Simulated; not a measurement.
## MgSe: single point with PBE

Crystal: MgSe.

```
Se Mg
1.0
     0.00000    2.72550    2.72550
     2.72550    0.00000    2.72550
     2.72550    2.72550    0.00000
Se Mg
1 1
Direct
  0.50000 0.50000 0.50000
  0.00000 0.00000 0.00000
```

```json
{
  "Program": "unnamed code",
  "Task": "single point",
  "Functional": "PBE",
  "Potentials or basis": "all-electron LAPW, scalar-relativistic",
  "Cutoff": "174 eV (chosen from the basis error)",
  "Basis error allowed": "0.002 eV/atom",
  "k mesh": "5 × 5 × 5",
  "Occupations": "fermi-dirac, width 0.04 eV",
  "Spin": "no spin polarisation"
}
```

| Quantity | Value |
| --- | --- |
| Pressure | 2.1 GPa |
| Band gap on the k mesh | 2.22 eV, indirect (least direct gap 2.60 eV) |

Levels at points of the mesh, in eV from the valence-band top:
```
           k point  band 14  band 15  band 16  band 17  band 18  band 19  band 20  band 21
(0.00, 0.00, 0.00)   -12.94     0.00     0.00     0.00     2.60     7.42     7.42     7.42
```

Wall time 1.9 s on 1 thread of Arm Neoverse V1 (shared host), peak memory 0.21 GiB.

Caveat: an odd mesh through Γ misses points on the zone boundary, where band edges often lie.
